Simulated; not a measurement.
## Does relaxation matter for the field gradients of BeH₂O₂?

Start: a computed structure from the Materials Project (it need not be an observed phase), taken as it stands.

```yaml
crystal:
  lattice:
    - [4.83632, 0.00000, 0.00000]
    - [0.00000, 4.84435, 0.00000]
    - [0.00000, 0.00000, 5.79268]
  atoms:
    - { symbol: Be, position: [0.57525, 0.17175, 0.87482] }
    - { symbol: Be, position: [0.07525, 0.32825, 0.12518] }
    - { symbol: Be, position: [0.92475, 0.82825, 0.37482] }
    - { symbol: Be, position: [0.42475, 0.67175, 0.62518] }
    - { symbol: H, position: [0.49745, 0.41326, 0.20259] }
    - { symbol: H, position: [0.99745, 0.08674, 0.79741] }
    - { symbol: H, position: [0.00254, 0.58674, 0.70259] }
    - { symbol: H, position: [0.50255, 0.91326, 0.29741] }
    - { symbol: H, position: [0.69283, 0.75431, 0.94076] }
    - { symbol: H, position: [0.19283, 0.74569, 0.05924] }
    - { symbol: H, position: [0.80717, 0.24569, 0.44076] }
    - { symbol: H, position: [0.30717, 0.25431, 0.55924] }
    - { symbol: O, position: [0.41047, 0.26613, 0.11003] }
    - { symbol: O, position: [0.91047, 0.23387, 0.88997] }
    - { symbol: O, position: [0.08953, 0.73388, 0.61003] }
    - { symbol: O, position: [0.58953, 0.76612, 0.38997] }
    - { symbol: O, position: [0.53446, 0.83342, 0.85676] }
    - { symbol: O, position: [0.03446, 0.66658, 0.14324] }
    - { symbol: O, position: [0.96554, 0.16658, 0.35676] }
    - { symbol: O, position: [0.46554, 0.33343, 0.64324] }
```

Atom numbers follow the list; atoms alike are taken as one site, whose name carries the number of the first.

Computed with an electronic-structure code: DFT, PBE, plane waves and PAW, scalar-relativistic, 420 eV cutoff, Γ-centred 4×4×4 k-points, Fermi–Dirac smearing 0.02 eV.

The largest force at the start is 0.27 eV/Å. Relaxing the ions at fixed cell moves them by 0.099 Å at most (atom 12, H) and 0.064 Å rms.

```tsv
site	atom	moved (Å)	first shell before	first shell after	V_zz before (10²¹ V/m²)	η before
Be	1	0.021	4 O at 1.64–1.65 Å	4 O at 1.64–1.65 Å	0.10	0.13
H5	5	0.073	1 O at 0.99 Å	1 O at 0.98 Å	3.54	0.06
H9	9	0.099	1 O at 0.99 Å	1 O at 0.98 Å	3.56	0.06
O13	13	0.050	1 H at 0.99 Å, 2 Be at 1.64–1.65 Å	1 H at 0.98 Å, 2 Be at 1.64–1.65 Å	11.45	0.56
O17	17	0.050	1 H at 0.99 Å, 2 Be at 1.64–1.65 Å	1 H at 0.98 Å, 2 Be at 1.64–1.65 Å	11.45	0.56
```

Problem. How do the gradients change?

Solution. 

```json
{"site": "Be", "atom": "1", "V_zz after": "0.090", "η after": "0.02", "change of V_zz": "-0.01"}
{"site": "H5", "atom": "5", "V_zz after": "3.74", "η after": "0.06", "change of V_zz": "+0.20"}
{"site": "H9", "atom": "9", "V_zz after": "3.74", "η after": "0.06", "change of V_zz": "+0.18"}
{"site": "O13", "atom": "13", "V_zz after": "11.47", "η after": "0.57", "change of V_zz": "+0.02"}
{"site": "O17", "atom": "17", "V_zz after": "11.46", "η after": "0.58", "change of V_zz": "+0.01"}
```

The largest change of V_zz is on H5, from 3.54 to 3.74. The whole tensor moves most on O17, by 1.21 along its most changed direction. In per cent, |V_zz| changes by +5 to +6 on H, 0 on O (all sites that start above 0.5).

Timing: of two timed runs behind this (inputs of 20 atoms), the shorter took 22 s of wall time and the longer 65 s, on one thread of Arm Neoverse V2. Launch command: `dft run input.yaml --threads 1 --pin off --max-ram 2560MiB --backend cpu --events-out ev --progress --plain --runs-dir out`. The hosts were shared, so the times are rough. The program was a development build.
